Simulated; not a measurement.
**NaTiS2: stress in a strained cell**

NaTiS2 is deformed so: equal xx and yy strain of -2 %. What stress and forces result, by LAPW, PAW and all-electron datasets made for the crystal?

Computed with an electronic-structure code (DFT LDA, scalar-relativistic, unless a step's input says otherwise).

### 1 The structure to begin with

Symmetry: R-3m, No. 166, trigonal system. The conventional cell has a = 3.469 Å, b = 3.469 Å, c = 20.580 Å, α = 90.00°, β = 90.00°, γ = 120.00°. Na (site symmetry -3m) is surrounded by 6 S at 2.98 Å. Ti (site symmetry -3m) is surrounded by 6 S at 2.35 Å. S (site symmetry 3m) is surrounded by 3 Ti at 2.35 Å and 3 Na at 2.98 Å.

As a file:

```cif
data_structure
_symmetry_space_group_name_H-M 'R-3m:H'
_symmetry_Int_Tables_number 166
_cell_length_a 3.4690
_cell_length_b 3.4690
_cell_length_c 20.5800
_cell_angle_alpha 90.000
_cell_angle_beta 90.000
_cell_angle_gamma 120.000
_cell_volume 214.48
loop_
_atom_site_label
_atom_site_type_symbol
_atom_site_symmetry_multiplicity
_atom_site_Wyckoff_symbol
_atom_site_fract_x
_atom_site_fract_y
_atom_site_fract_z
_atom_site_occupancy
Na1 Na 3 b 0.33333 0.66667 0.16667 1
Ti1 Ti 3 a 0.00000 0.00000 0.00000 1
S1 S 6 c 0.00000 0.00000 0.27400 1
```

The file gives the conventional cell by its symmetry; the runs use the cell typed in the input.

Atoms are numbered in the order of the input: Na1, Ti2, S3, S4.

### 2 After the deformation

Space group R-3m before, R-3m after.

### 3 LAPW, all electrons

The input, input.yaml:

```yaml
crystal:
  lattice:
    - [1.699809549, 0.9813855007, 6.86]
    - [-1.699809549, 0.9813855007, 6.86]
    - [0.0, -1.9627710014, 6.86]
  atoms:
    - { symbol: Na, position: [0.5, 0.5, 0.5] }
    - { symbol: Ti, position: [0.0, 0.0, 0.0] }
    - { symbol: S, position: [0.274, 0.274, 0.274] }
    - { symbol: S, position: [0.726, 0.726, 0.726] }
kpoints:
  mp_grid: { grid: [11, 11, 11] }
  band_path:
    path:
      - [0.0, 0.0, 0.0]
      - [0.5, 0.5, 0.5]
      - [0.8196893939, 0.1803106061, 0.5]
      - [0.5, -0.1803106061, 0.1803106061]
      - [0.5, 0.0, 0.0]
      - [0.0, 0.0, 0.0]
      - [0.3401553031, -0.3401553031, 0.0]
      - [0.6598446969, 0.0, 0.3401553031]
      - [0.5, 0.0, 0.5]
    npoints: 5
scf:
  occupations: { method: fermi_dirac, width: 0.08 }
hamiltonian:
  xc: lda
  pseudopotentials: { kind: all_electron, lapw: { basis_error: 0.001 } }
output:
  forces: true
  stress: true
  eigenvalues: true
```

Launch:

```bash
> dft run input.yaml --threads 1 --pin off --max-ram 4096MiB --backend cpu --events-out ev --progress --plain --runs-dir out
```

Output (excerpt; [...] marks lines left out):

```text
LAPW: plane waves up to 8.555 Å⁻¹, error target 1.0e-3 eV per atom; small_component_spin mean_spin; Na in spheres of 1.269 Å, 9 of its electrons in bands, Dirac shells []; S in spheres of 1.043 Å, 14 of its electrons in bands, Dirac shells []; Ti in spheres of 1.269 Å, 12 of its electrons [...]
Pseudopotentials: kind: all_electron
Pseudopotential: Na, LAPW, valence charge 9, Koelling and Harmon's equation, gaussian nucleus
Pseudopotential: Ti, LAPW, valence charge 12, Koelling and Harmon's equation, gaussian nucleus
Pseudopotential: S, LAPW, valence charge 14, Koelling and Harmon's equation, gaussian nucleus
Functional definition: SPW92
[...]
Crystal: 4 atoms, lattice volume = 68.662 Å³
Basis set: ecut = 278.8713980167041 eV, 727 PW (Γ), FFT grids on a1−a3, a2−a3, a3, exchange–correlation at level 2
Bands: 30, of which v1, the nominal top of the filled ones, is band 25 counted from 1 (24 counted from 0)
Symmetry: 12 space group operations
Space group: R-3m (ITA 166), of the structure as read, at distance tolerance 4.1e-5 Å
k-points: 146 of 1331
[...]
SCF iter   1: F=—  HF=-49250.979304 eV  |F-HF|=—  |Δ(HF+E_count)|=         —  Δρ=4.01e-2  dr2=3.08e0  ethr=6.29e-3  ⟨swp⟩=2.0  Hψ=31370  notcnv=0
[...]
the basis was enlarged: its passes take 36.7 KiB over the memory plan, 1 of 1 planned eigensolver slots
[...]
SCF iter  11: F=-49249.938457 eV  HF=-49249.938457 eV  |F-HF|=5.81e-9  |Δ(HF+E_count)|=   2.85e-7  Δρ=7.80e-6  dr2=6.14e-8  ethr=2.51e-9  ⟨swp⟩=2.8  Hψ=12575  notcnv=0
[...]
NSCF: frozen V_eff on 41 k-points
SCF converged after 11 iterations
Free energy (F): -49249.938457 eV
[...]
E sigma→0 (E₀):  -49249.911659 eV
Entropy (-TS):   -0.053596 eV (-13.399 meV/atom)
Fermi energy:    9.806098 eV
[...]
--- Forces (eV/Å), atoms counted from 1 ---
  atom   1  Na     0.00000000    -0.00000000     0.00000000
  atom   2  Ti     0.00000000     0.00000000     0.00000000
  atom   3  S     -0.00000000     0.00000000    -3.35289893
  atom   4  S      0.00000000    -0.00000000     3.35289893
[...]
--- Stress (GPa, compression-positive) ---
       10.446007       0.000000       0.000000
        0.000000      10.446007       0.000000
        0.000000       0.000000      10.352686
  P = ⅓ Tr σ = 10.4149 GPa (104.149 kbar)
--- Band table (eV; the first three rows and the last of 146) ---
[...]
```

Wall time 100 s (1 thread of Arm Neoverse V2, shared host); peak memory 0.9 GiB.

This run gives: pressure 10.41 GPa; no gap; largest force 3.353 eV/Å.

### 4 Frozen-core PAW

The input, input.yaml:

```yaml
crystal:
  lattice:
    - [1.699809549, 0.9813855007, 6.86]
    - [-1.699809549, 0.9813855007, 6.86]
    - [0.0, -1.9627710014, 6.86]
  atoms:
    - { symbol: Na, position: [0.5, 0.5, 0.5] }
    - { symbol: Ti, position: [0.0, 0.0, 0.0] }
    - { symbol: S, position: [0.274, 0.274, 0.274] }
    - { symbol: S, position: [0.726, 0.726, 0.726] }
kpoints:
  mp_grid: { grid: [11, 11, 11] }
scf:
  occupations: { method: fermi_dirac, width: 0.08 }
hamiltonian:
  xc: lda
  pseudopotentials: { kind: paw }
output:
  forces: true
  stress: true
  eigenvalues: true
  efg: { contact_densities: true }
```

Launch:

```bash
> dft run input.yaml --threads 1 --pin off --max-ram 4096MiB --backend cpu --events-out ev --progress --plain --runs-dir out
```

Output:

```text
basis.fft_grid_basis auto: the FFT boxes are laid along the combinations [[1, 0, -1], [0, 1, -1], [0, 0, 1]] of the cell's own vectors, 3.400, 3.400 and 7.135 Å long. The dense box has 24×24×48 points. Along the cell's own vectors, as sized, it would have 48×48×48, 4.00 times as many. Of the 12 symmetry operations that the crystal satisfies within crystal.symmetry.tolerance (time reversal apart; of a slab, those that keep its plane) the dense box along the cell's own vectors carries 12, and the one as laid loses 8 of those. basis.fft_grid_basis: typed keeps the cell's own vectors: state it where this run's energies or levels are differenced outside the engine with another run's, or held beside a run that keeps those vectors.
Engine: dft
Pseudopotentials: kind: paw
Pseudopotential: Na, paw, valence charge 9, recommended cutoff 420 eV (normal)
Pseudopotential: Ti, paw, valence charge 12, recommended cutoff 420 eV (normal)
Pseudopotential: S, paw, valence charge 6, recommended cutoff 420 eV (normal)
[... 1 set-up line as earlier in the session ...]
  exchange = slater_x
  correlation = pw_c
Crystal: 4 atoms, lattice volume = 68.662 Å³
Basis set: ecut = 420 eV, 1355 PW (Γ), FFT grids on a1−a3, a2−a3, a3
Bands: 21, of which v1, the nominal top of the filled ones, is band 17 counted from 1 (16 counted from 0)
[... 2 set-up lines as earlier in the session ...]
k-points: 146 of 1331
Non-local potential: Na, projectors of the file, l = 0: 3, l = 1: 2, l = 2: 1
Non-local potential: Ti, projectors of the file, l = 0: 3, l = 1: 2, l = 2: 3, l = 3: 1
Non-local potential: S, projectors of the file, l = 0: 2, l = 1: 2, l = 2: 2
PAW form: soft (Blöchl's): semilocal exchange-correlation on the pseudo side does not see the compensation charge
PAW frozen core: Na, regenerated for the run's functional, and the local potential with it (the file was generated under x = pbe(κ = 0.804, μ = 0.2195149727645171), c = pbe(β = 0.06672455060314922))
PAW frozen core: Ti, regenerated for the run's functional, and the local potential with it (the file was generated under x = pbe(κ = 0.804, μ = 0.2195149727645171), c = pbe(β = 0.06672455060314922))
PAW frozen core: S, regenerated for the run's functional, and the local potential with it (the file was generated under x = pbe(κ = 0.804, μ = 0.2195149727645171), c = pbe(β = 0.06672455060314922))
PAW one-centre angular grid: Na, 110 points (default); XC on 64 Gauss nodes
PAW one-centre angular grid: Ti, 590 points (default); XC on 64 Gauss nodes
PAW one-centre angular grid: S, 110 points (default); XC on 64 Gauss nodes
Initial density: superposition of atomic densities (neutral atoms: chi_scale 0, normalization atom), corrected by the library's trained network
Initial wavefunctions: pseudopotential atomic-orbital guess
Functional: x = slater, c = lda
SCF iter   1: F=—  HF=-5661.088580 eV  |F-HF|=—  |Δ(HF+E_count)|=         —  Δρ=7.18e-3  dr2=3.69e-2  ethr=1.77e-3  ⟨swp⟩=5.2  Hψ=15017  notcnv=0
preconditioner: auto → LDOS  [metal: Δε(μ)=0.002 eV  Ē_g=7.956 eV  σ=0.080 eV  W_gap=0.01  n_scr=16 (ndim 8)  ℏωp=18.5 eV  f_vac=0.023  D(μ)=2.57/eV (n_scr^D=22)  β→1.0]
SCF iter   2: F=—  HF=-5661.078668 eV  |F-HF|=—  |Δ(HF+E_count)|=   9.91e-3  Δρ=3.78e-3  dr2=5.74e-3  ethr=1.12e-4  ⟨swp⟩=2.0  Hψ=6992  notcnv=0
SCF iter   3: F=—  HF=-5661.075595 eV  |F-HF|=—  |Δ(HF+E_count)|=   3.07e-3  Δρ=1.10e-3  dr2=7.10e-4  ethr=1.74e-5  ⟨swp⟩=2.0  Hψ=5319  notcnv=0
SCF iter   4: F=—  HF=-5661.075306 eV  |F-HF|=—  |Δ(HF+E_count)|=   2.89e-4  Δρ=2.38e-4  dr2=3.53e-5  ethr=2.15e-6  ⟨swp⟩=2.0  Hψ=5358  notcnv=0
SCF iter   5: F=—  HF=-5661.075295 eV  |F-HF|=—  |Δ(HF+E_count)|=   1.12e-5  Δρ=6.50e-5  dr2=3.80e-6  ethr=1.07e-7  ⟨swp⟩=2.0  Hψ=5335  notcnv=0
SCF iter   6: F=—  HF=-5661.075294 eV  |F-HF|=—  |Δ(HF+E_count)|=   7.04e-7  Δρ=1.54e-5  dr2=2.08e-7  ethr=1.15e-8  ⟨swp⟩=2.0  Hψ=4088  notcnv=0
SCF iter   7: F=-5661.075294 eV  HF=-5661.075294 eV  |F-HF|=5.01e-9  |Δ(HF+E_count)|=   2.37e-8  Δρ=4.21e-6  dr2=1.24e-8  ethr=3.03e-10  ⟨swp⟩=4.1  Hψ=9960  notcnv=0
SCF 1 converged in 7 iterations: F = -5661.075294 eV  dr2 = 1.24e-8
SCF converged after 7 iterations
Free energy (F): -5661.075294 eV
Harris-Foulkes:  -5661.075294 eV  (|F-HF|=5.01e-9)
Internal energy: -5661.021672 eV  (E = F + TS)
E sigma→0 (E₀):  -5661.048483 eV
Entropy (-TS):   -0.053622 eV (-13.406 meV/atom)
Fermi energy:    9.282433 eV
--- Per-component energies (eV) ---
  E_band       = -371.118135
  E_kinetic    = 620.763485
  E_local      = -2685.225781  (includes V_loc(G=0)·N_el)
  E_nonlocal   = 186.883482
  E_hartree    = 1042.178424
  E_xc         = -333.211181
  E_vxc        = -354.390175  (∫ρ·V_xc dr)
  E_paw        = -2381.839284  (= ΣΔE_a)
  E_vpaw       = -223.501574  (= ΣTr[D̂ρ^β])
  E_aug_tail   = 0.000074  (compensation charges beyond the density's cutoff)
  E_ewald      = -2111.344127
  E_core_change = 0.773235  (= ΣΔE_core)
  E_smearing   = -0.053622  (= −TS)
  E_closure    = -0.000000  (closes the sum)
  Σ components = -5661.075294   (vs F -5661.075294, Δ=0.00e0)
--- Forces (eV/Å), atoms counted from 1 ---
  atom   1  Na    -0.00000000     0.00000000    -0.00000000
  atom   2  Ti     0.00000000     0.00000000    -0.00000000
  atom   3  S     -0.00000000    -0.00000000    -3.34709546
  atom   4  S      0.00000000     0.00000000     3.34709546
  max |Σ_I F_I| component: 4.44e-16 eV/Å
--- Stress (GPa, compression-positive) ---
       10.401945       0.000000       0.000000
        0.000000      10.401945       0.000000
        0.000000      -0.000000      10.319401
  P = ⅓ Tr σ = 10.3744 GPa (103.744 kbar)
--- PAW observables at the nuclei: V_zz in 10²¹ V/m², potentials from the cell's mean, atoms counted from 1 ---
  atom   1  Na V_zz =    -0.736745   η = 0.0000   by run symmetry: allowed
            electrostatic potential = -979.087915 V   contact ρ = 5837.173544 e/Å³
  atom   2  Ti V_zz =    -2.029050   η = 0.0000   by run symmetry: allowed
            electrostatic potential = -2526.899981 V   contact ρ = 56419.834854 e/Å³
  atom   3  S  V_zz =    +0.648413   η = 0.0000   by run symmetry: allowed
            electrostatic potential = -1634.842651 V   contact ρ = 19601.843097 e/Å³
  atom   4  S  V_zz =    +0.648413   η = 0.0000   by run symmetry: allowed
            electrostatic potential = -1634.842651 V   contact ρ = 19601.843097 e/Å³
--- Band table (eV; the first three rows and the last of 146) ---
  k-point 0: bands = ["-47.6294", "-43.2544", "-24.2721", "-24.2721", "-24.1879", "-15.7475", "-15.7475", "-15.7402", "-5.9443", "-4.0373", "2.5370", "4.7622", "4.7622", "6.7549", "8.0933", "8.0933", "9.1467", "9.1467", "9.1922", "11.7518", "12.9084"]
  k-point 1: bands = ["-47.6281", "-43.2540", "-24.2871", "-24.2753", "-24.1849", "-15.7535", "-15.7489", "-15.7391", "-5.8333", "-4.0252", "2.6639", "4.4614", "4.8163", "7.0257", "7.3274", "7.6935", "9.2367", "9.4167", "9.5474", "11.9280", "12.3449"]
  k-point 2: bands = ["-47.6246", "-43.2529", "-24.3270", "-24.2840", "-24.1769", "-15.7696", "-15.7525", "-15.7359", "-5.5192", "-3.9934", "3.0202", "3.9429", "4.9570", "6.0042", "7.1061", "7.3343", "9.1965", "9.8078", "10.0822", "11.5717", "12.4628"]
  k-point 145: bands = ["-47.6281", "-43.2540", "-24.2871", "-24.2753", "-24.1849", "-15.7535", "-15.7489", "-15.7394", "-5.7857", "-4.1225", "3.2214", "4.2911", "4.8216", "5.9223", "7.3108", "7.6750", "9.3034", "9.5426", "10.5208", "11.7041", "12.5132"]
```

It took 11 s on 1 thread of Arm Neoverse V2, shared host; peak memory 0.48 GiB.

In short: pressure 10.37 GPa; no gap; largest force 3.347 eV/Å; Vzz Na1 -0.74 (η = 0.00), Ti2 -2.03 (η = 0.00), S3 0.65 (η = 0.00) (10²¹ V/m²).

(Continued in part 2 of 2.)
